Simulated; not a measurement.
# Sb: a single-point run

The task is a single-point run on Sb. The structure is shown as the input types it.

Program: an electronic-structure code. Level of theory: DFT, r2SCAN, all-electron LAPW, scalar-relativistic. These are calculated values, not measurements.

1 further run of the same task is left out (it didn't finish).

## (1) The structure to begin with

Symmetry: P6_3/mmc, No. 194, hexagonal system. Conventional cell: a = 3.369 Å, b = 3.369 Å, c = 5.330 Å, α = 90.00°, β = 90.00°, γ = 120.00°. Sb (site symmetry -6m2) is surrounded by 12 Sb at 3.30 to 3.37 Å.

As a file:

```cif
data_structure
_symmetry_space_group_name_H-M 'P6_3/mmc'
_symmetry_Int_Tables_number 194
_cell_length_a 3.3690
_cell_length_b 3.3690
_cell_length_c 5.3300
_cell_angle_alpha 90.000
_cell_angle_beta 90.000
_cell_angle_gamma 120.000
_cell_volume 52.39
loop_
_atom_site_label
_atom_site_type_symbol
_atom_site_symmetry_multiplicity
_atom_site_Wyckoff_symbol
_atom_site_fract_x
_atom_site_fract_y
_atom_site_fract_z
_atom_site_occupancy
Sb1 Sb 2 c 0.33333 0.66667 0.25000 1
```

## (2) The run

File input.yaml:

```yaml
crystal:
  lattice:
    - [3.3690001795, 0.0, 0.0]
    - [-1.6845000898, 2.9176397408, 0.0]
    - [0.0, 0.0, 5.33]
  atoms:
    - { symbol: Sb, position: [0.3333333333, 0.6666666667, 0.25] }
    - { symbol: Sb, position: [0.6666666667, 0.3333333333, 0.75] }
kpoints:
  mp_grid: { grid: [12, 12, 7] }
  band_path:
    path:
      - [0.0, 0.0, 0.0]
      - [0.5, 0.0, 0.0]
      - [0.3333333333, 0.3333333333, 0.0]
      - [0.0, 0.0, 0.0]
      - [0.0, 0.0, 0.5]
      - [0.5, 0.0, 0.5]
      - [0.3333333333, 0.3333333333, 0.5]
      - [0.0, 0.0, 0.5]
      - [0.5, 0.0, 0.5]
    npoints: 5
scf:
  occupations: { method: fermi_dirac, width: 0.05 }
  max_iter: 75
hamiltonian:
  xc: r2scan
  pseudopotentials: { kind: all_electron, lapw: { basis_error: 0.0005 } }
output:
  forces: true
  stress: true
  eigenvalues: true
magnetization:
  spin_polarized: true
  initial_magnetization: 15
```

Run with:

```
dft run input.yaml --threads 1 --pin off --max-ram 2048MiB --backend cpu --events-out ev --progress --plain --runs-dir out
```

Q: Will this input give a usable result? If not, why, and what should change?

This run ends as converged, with warnings (seeded moment not kept, stability check not made). Its log warns: «the starting moments were not kept: the SCF closed with an absolute magnetisation of 6.0e-6 μB, where they sum to 15 μB in size (2 sites) ...»

The suspect setting: magnetization.spin_polarized is true; magnetization.initial_magnetization is 15. The risk: unrealistic starting moment. The run ends with a total moment of 0.00 μB. It still converged here, which does not make the setting sound.

To check: delete magnetization.spin_polarized and magnetization.initial_magnetization (the default then holds).

Of two timed runs behind this (inputs of 2 atoms), the shorter needed 14 s of wall time and the longer 55 s, on one thread of Intel Xeon 6975P-C (Granite Rapids). The hosts were shared with other jobs. The program was a development build.
